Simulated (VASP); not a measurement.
The system is BiO.

```
Bi O
1.0
     1.99990    1.15464    3.12233
    -1.99990    1.15464    3.12233
     0.00000   -2.30928    3.12233
Bi O
1 1
Direct
  0.00727 0.00727 0.00727
  0.26773 0.26773 0.26773
```

The cell comes from a database or a generator and needn't be the stable form of this composition.

* Program: VASP 6.6.1
* Task: single point
* Functional: PBEsol
* Potentials or basis: VASP PAW PBE potentials, release 64 (Bi_d, O)
* Cutoff: 520 eV
* k mesh: 8 × 8 × 8
* Occupations: fermi-dirac, width 0.05 eV
* Spin: no spin polarisation

On this cell: pressure -2.9 GPa; largest force 0.036 eV/Å; band gap on the k mesh none (metal or under the smearing width).

The same run follows on a disturbed copy (atoms moved at random, drawn with an rms of 0.05 Å):

```
Bi O
1.0
     1.99990    1.15464    3.12233
    -1.99990    1.15464    3.12233
     0.00000   -2.30928    3.12233
Bi O
1 1
Cartesian
  -0.0013 0.0391 0.0697
  -0.0070 0.0260 2.5095
```

Q: What does the disturbed cell give?

A: The energy (extrapolated to zero smearing) moves by +0.1 meV/atom; pressure -2.9 GPa; largest force 0.040 eV/Å; band gap on the k mesh none (metal or under the smearing width).

Forces in eV/Å, atoms in the order of the input:
```
Bi  -0.006 -0.016  0.036
O    0.006  0.016 -0.036
```

Stress tensor (GPa, compression positive):
```
-3.01 -0.03 -0.04
-0.03 -2.86 -0.10
-0.04 -0.10 -2.83
```

Caveats: the PAW data sets were made with another functional, which shifts forces and pressure a little; spin-orbit coupling is left out, which moves the levels of the heavy elements; an odd number of electrons without spin polarisation forces a metal; a magnetic or distorted state may lie lower.

Run times: of two timed runs behind this (PBEsol single point; inputs of 2 atoms), the shorter needed 46 s of wall time and the longer 3.4 min, on one MPI rank of Intel Xeon Platinum 8259CL (Skylake/Cascade Lake). Launch command: `mpirun -np 1 vasp_std > vasp.out`. The hosts were shared, so the times are rough.
